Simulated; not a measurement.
**MnRh under changes of volume**

One of the cells (14.103 Å³/atom); the others are scaled copies at fixed shape and fractional positions:

```xyz
2
Lattice="3.0440 0.0000 0.0000 0.0000 3.0440 0.0000 0.0000 0.0000 3.0440" Properties=species:S:1:pos:R:3 pbc="T T T"
Rh    1.5220    1.5220    1.5220
Mn    0.0000    0.0000    0.0000
```

- Program: an electronic-structure code
- Functional: PBE0
- Potentials or basis: built-in PAW
- Cutoff: 420 eV (not typed: the program's choice for these potentials)
- k mesh: 4 × 4 × 4
- Occupations: fermi-dirac, width 0.05 eV
- Spin: collinear spin, ferromagnetic start
- Starting moments: [0.6, 4.0] μB

| volume (Å³/atom) | energy over the lowest point (meV/atom) | pressure (GPa) |
| --- | --- | --- |
| 13.257 | ? | ? |
| 13.539 | 74.06 | 13.8 |
| 13.821 | 33.26 | 12.2 |
| 14.103 | 15.42 | 8.1 |
| 14.385 | 4.53 | 4.3 |
| 14.667 | 0.00 | 1.0 |
| 14.949 | 0.68 | -2.0 |

Question: What does the run at 13.257 Å³/atom give?

Answer: Energy over the lowest point 102.56 meV/atom; pressure 18.8 GPa.

The energies don't lie on one smooth curve, so no fit is given. The run at 13.539 Å³/atom lies farthest off, from a change of basis, grid or state.

Energies are extrapolated to zero smearing.

Caveats: all runs use coarse meshes; the magnetic or orbital state may not be the lowest; the PAW data sets come from PBE, with cores solved anew for the run's functional, which leaves a small shift of forces and pressure; the thresholds are loose for stress.

Cost: 7 timed runs behind this (PBE0 single point; inputs of 2 atoms) took 93 s to 1.9 min of wall time each (median 1.8 min), on 2 threads of Intel Xeon at 2.5 GHz (Skylake/Cascade Lake). Launch command: `dft run input.yaml --threads 2 --pin off --max-ram 5632MiB --backend cpu --events-out ev --progress --plain --runs-dir out`. The hosts were shared with other jobs. The program was a development build.
